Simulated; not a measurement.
The system is GdCoC2.

```xyz
4
Lattice="3.6430 0.0000 0.0000 0.0000 2.2419 3.0020 0.0000 -2.2419 3.0020" Properties=species:S:1:pos:R:3 pbc="T T T"
Gd    0.0000    0.0000    0.0233
Co    1.8215    0.0000    2.3312
C     1.8215   -0.6873    4.1812
C     1.8215    0.6873    4.1812
```

The cell comes from a database or a generator and needn't be the stable form of this composition.

| Quantity | Value |
| --- | --- |
| Program | unnamed code |
| Task | single point |
| Functional | PBE |
| Potentials or basis | built-in PAW |
| Cutoff | 420 eV (not typed: the program's choice for these potentials) |
| k mesh | 7 × 7 × 7 |
| Occupations | fermi-dirac, width 0.05 eV |
| Spin | collinear spin, ferromagnetic start |
| Starting moments | [7.0, 2.0, 0.0, 0.0] μB |

On this cell: pressure 1.9 GPa; largest force 0.118 eV/Å; net moment 6.98 μB per cell; site moments Gd +6.86; Co +0.00; C -0.01 μB; band gap on the k mesh none (metal or under the smearing width).

The same run follows on a disturbed copy (atoms moved at random, drawn with an rms of 0.05 Å):

```
Gd Co C
1.0
     3.64299    0.00000    0.00000
     0.00000    2.24189    3.00195
     0.00000   -2.24189    3.00195
Gd Co C
1 1 2
Direct
  0.99439 0.99369 0.01892
  0.50507 0.38964 0.37533
  0.51128 0.54216 0.85154
  0.50867 0.84194 0.54256
```

Task: What changes?

Result: The energy (extrapolated to zero smearing) moves by +13.2 meV/atom; pressure 2.9 GPa; largest force 1.013 eV/Å; net moment 6.98 μB per cell; site moments Gd +6.84; Co +0.00; C -0.01 μB; band gap on the k mesh none (metal or under the smearing width).

Forces on the atoms (eV/Å):
```
Gd   0.355  0.435 -0.188
Co   0.066 -0.967  0.296
C   -0.261  0.045 -0.382
C   -0.161  0.486  0.274
```

Stress tensor (GPa, compression positive):
```
 1.56  0.28 -0.02
 0.28  5.11 -0.69
-0.02 -0.69  2.05
```

Caveats: spin-orbit coupling is left out, which moves the levels of the heavy elements; without U or exact exchange the f levels are misplaced, which can close gaps and shift moments and volumes.

Timing: of two timed runs behind this (PBE single point; inputs of 4 atoms), the shorter took 29 s of wall time and the longer 65 s, on 2 threads of Arm Neoverse V1. Launch command: `dft run input.yaml --threads 2 --pin off --max-ram 5120MiB --backend cpu --events-out ev --progress --plain --runs-dir out`. The hosts were shared, so the times are rough. The program was a development build.
